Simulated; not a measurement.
# Li: the effect of target pressure

Crystal: Li.

```
CELL_PARAMETERS angstrom
1.55050 0.89518 7.58830
-1.55050 0.89518 7.58830
0.00000 -1.79036 7.58830
ATOMIC_POSITIONS crystal
Li 0.77800 0.77800 0.77800
Li 0.22200 0.22200 0.22200
Li 0.00000 0.00000 0.00000
```

This isn't the form of Li at room conditions, which is bcc.

Alike in all runs:

```yaml
Program: an electronic-structure code
Task: relaxation of cell and atoms
Functional: PBEsol
Potentials_or_basis: built-in PAW
Cutoff: "420 eV (not typed: the program's choice for these potentials)"
k_mesh: 10 × 10 × 10
Occupations: fermi-dirac, width 0.05 eV
Spin: no spin polarisation
```

Each run relaxes the cell or the atoms first.

Problem. One run gave: relaxed volume 11.44 Å³/atom. Which target pressure did it use?
A. 20 GPa
B. 30 GPa
C. 0 GPa
D. 5 GPa
E. 2 GPa

Solution. A.

```tsv
target pressure	relaxed volume (Å³/atom)
0 GPa	20.20
2 GPa	17.91
5 GPa	15.83
10 GPa	13.73
20 GPa	11.44
30 GPa	10.11
```

Caveats: the plane-wave basis is chosen anew once the cell has moved, so the energies of steps on either side of that aren't comparable; the volume moved by over 15 % (some runs).

Cost: 6 timed runs behind this (PBEsol cell relaxation; inputs of 3 atoms) took 3.4 to 5.7 s of wall time each (median 3.8 s), on 2 threads of AMD EPYC 9R45 (Zen 5). Launch command: `dft run input.yaml --threads 2 --pin off --max-ram 5632MiB --backend cpu --events-out ev --progress --plain --runs-dir out`. The hosts were shared, and the program was a development build.
